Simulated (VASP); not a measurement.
Crystal: GaP.

```
Ga P
1.0
     0.00000    2.72525    2.72525
     2.72525    0.00000    2.72525
     2.72525    2.72525    0.00000
Ga P
1 1
Cartesian
  0.0000 0.0000 0.0000
  4.0879 4.0879 4.0879
```

- Program: VASP 6.6.1
- Task: single point
- Functional: PBE
- Potentials or basis: VASP PAW PBE potentials, release 64 (Ga_h, P_h)
- Cutoff: 1400 eV
- k mesh: 12 × 12 × 12
- Occupations: gaussian, width 0.05 eV
- Spin: no spin polarisation

On this cell: pressure 2.5 GPa; largest force zero by symmetry; band gap on the k mesh 1.59 eV, indirect (least direct gap 1.83 eV).

The same run follows on a disturbed copy (grid = ENCUT=1400 k=12x12x12 ISMEAR=0 SIGMA=0.05 PREC=Accurate EDIFF=1e-08 LREAL=False ADDGRID=False LASPH=True; atoms moved at random, drawn with an rms of 0.1 Å):

```
CELL_PARAMETERS angstrom
0.00000 2.72525 2.72525
2.72525 0.00000 2.72525
2.72525 2.72525 0.00000
ATOMIC_POSITIONS crystal
Ga 0.01574 0.00453 0.00660
P 0.72799 0.77351 0.75397
```

**Question.** What changes?

**Answer.** The energy moves by +46.1 meV/atom; pressure 3.2 GPa; largest force 1.501 eV/Å; band gap on the k mesh 1.12 eV, indirect (least direct gap 1.52 eV).

Forces on the atoms (eV/Å):
```
Ga   0.635 -1.179 -0.680
P   -0.635  1.179  0.680
```

Stress tensor (GPa, compression positive):
```
 3.36 -2.09 -3.70
-2.09  2.89  1.95
-3.70  1.95  3.33
```

A k mesh can miss the band edges.

Of two timed runs behind this (PBE single point; inputs of 2 atoms), the shorter took 1.8 min of wall time and the longer 20 min, on one MPI rank of Intel Xeon Platinum 8488C (Sapphire Rapids). Launch command: `mpirun -np 1 vasp_std > vasp.out`. The hosts were shared with other jobs, which can slow a run.
